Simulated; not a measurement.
GaP: C on a P site

Theory: DFT PBE, scalar-relativistic, plane waves, PAW. (420 eV cutoff, 2×2×2 k-mesh, shifted by half a step, Gaussian smearing of 0.01 eV, collinear spin in charge 0 alone)

Host crystal, relaxed:

```
Ga P
1.0
     0.00000    2.75256    2.75256
     2.75256    0.00000    2.75256
     2.75256    2.75256    0.00000
Ga P
1 1
Direct
  0.00000 0.00000 0.00000
  0.75000 0.75000 0.75000
```

Supercell of 32 atoms, rows in host cell vectors: 1 -3 1; -3 1 1; 1 1 -3. Atoms relax at the host's cell from a start displaced at random by 0.06 Å near the defect, so other minima may exist. The cell is small, so energies carry finite-size errors of tenths of an eV. The host's Kohn–Sham gap is 1.58 eV. Atoms are taken from and returned to the elements' standard states. Charged cells are corrected for image charges with the computed static dielectric tensor (mean 12.9) and aligned with the host's potential at far atoms (alignment terms reach 0.13 eV; the program doubts the alignment in some charges, where it is up to 0.13 eV). No band-filling term is added, and the Fermi level counts from the host's valence band top.

Defect: C on a P site set at (0.750, 0.750, 0.750) of the host cell. Before relaxation its nearest neighbours are 4 Ga at 2.38 Å.

```json
{"charge": "0", "E_f at the valence band top (eV)": "3.39", "over the neutral state (eV)": "0.00", "moment (μB)": "1.00", "largest move (Å)": "0.33", "atoms near the site": "3 Ga at 2.05 Å, 1 Ga at 2.06 Å"}
{"charge": "-1", "E_f at the valence band top (eV)": "3.02", "over the neutral state (eV)": "-0.37", "moment (μB)": "0.00", "largest move (Å)": "0.33", "atoms near the site": "4 Ga at 2.06 Å"}
```

Among the charges computed the stable one is -1 at the valence band top and stays so across the gap. In charge 0 the extra carrier would gain by moving to a band edge of the host, so it isn't bound in the gap. In charge 0 the cell has partly filled bands: a level of the defect may be part filled, the carrier may sit in the host's bands, or levels may cross between the k points, so transitions that involve it are doubtful.

Cost: 3 runs of about 51 core-minutes in all, on Intel Xeon Processor @ 2.70GHz (shared hosts).